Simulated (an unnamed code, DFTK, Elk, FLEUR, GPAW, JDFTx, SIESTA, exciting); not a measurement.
YSb: 8 runs at one level of theory

```
CELL_PARAMETERS angstrom
0.00000 3.09500 3.09500
3.09500 0.00000 3.09500
3.09500 3.09500 0.00000
ATOMIC_POSITIONS crystal
Sb 0.00000 0.00000 0.00000
Y 0.50000 0.50000 0.50000
```

Alike in all runs: task equation of state; functional PBEsol; k mesh 8 × 8 × 8; occupations fermi-dirac, width 0.05 eV; no spin polarisation; no spin-orbit coupling.

```csv
program and potentials,plane-wave cutoff (eV),notes,equilibrium volume (Å³/atom),bulk modulus (GPa)
"Elk, all-electron APW+lo, large basis",-,-,28.64,65.7
"GPAW, PAW data sets generated for this functional",600,-,28.54,65.9
"FLEUR, all-electron, FLAPW",-,-,28.63,65.7
"DFTK, PseudoDojo SR PBEsol 0.4.1 standard (PBEsol)",1088,-,28.63,65.6
"JDFTx, PseudoDojo-SR-PBEsol-0.4.1-standard with smoothed tails",1088,-,28.63,65.6
"SIESTA, files PseudoDojo sr-pbesol-0.4.1-standard, DZP (energy shift 0.003 Ry; two zetas on semicore shells)",-,atomic basis,28.66,66.8
"unnamed code, all-electron LAPW, scalar-relativistic",-,-,28.63,65.6
"exciting, all-electron LAPW+lo, shipped species files, valence relativity iora*",-,-,?,?
```

Problem. Estimate from the other rows what the run with exciting, all-electron LAPW+lo, shipped species files, valence relativity iora* gave.

Solution. Equilibrium volume 28.64 Å³/atom; bulk modulus 66.6 GPa. The other rows, which needn't bracket it: equilibrium volume 28.54 to 28.66; bulk modulus 65.6 to 66.8.

Run times: PBEsol equation of state in the unnamed code, 72 s on one thread. The hosts were shared, so the times are rough. The unnamed code was a development build.
